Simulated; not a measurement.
## NaCN: energy along a strain

NaCN, Imm2, a = 3.686 Å, b = 5.610 Å, c = 4.830 Å (as given, not relaxed at this level: 0.0 GPa, forces to 0.22 eV/Å). The structure is a Materials Project entry; whether it is the stable form wasn't checked. The program: PBE, PAW, 420 eV, Γ-centred 8×8×8 mesh on 3 atoms, Gaussian smearing 0.05 eV; no spin polarisation. Cell vectors (Å): -1.843 2.805 2.415; 1.843 -2.805 2.415; 1.843 2.805 -2.415. The cell is strained by x per cent times the pattern (0 0 1 0 0 0) in the order xx yy zz yz xz xy (engineering shears), with fractional coordinates held. y is the free energy over the start, V0 = 16.645 Å³/atom. Points with a strain past 8.5 % were computed too (3) and aren't used here.

```
x (%) y (meV/atom)
-7.50        177.37
-5.00         73.65
-2.50             ?
 0.00          0.00
 2.50         15.54
 5.00         58.01
 7.50        122.52
```

Task: Fit y = c1 x + c2 x² + c3 x³ to the other rows, get the stiffness along the pattern, and predict the missing energy.

Result: Least squares on the rows shown. y = 0.073792 x + 2.6601 x² − 0.066264 x³. The clamped-ion stiffness p·C·p = 2 × 26.60 eV × 160.2 / 16.645 Å³ = 512 GPa, which is C33 in these axes (second derivative at the start, which stands under stress). At x = -2.50 the fit asked for gives 17.48 meV/atom. The run gave 17.14 meV/atom, so the fit is 0.34 meV/atom too high, within the rms miss on the fitted rows (0.48 meV/atom).

Timing: 10 of the runs behind this (PBE single point; inputs of 3 atoms) took 1.3 to 1.8 s of wall time each (median 1.4 s), on one thread (processor not recorded). The program was a development build.
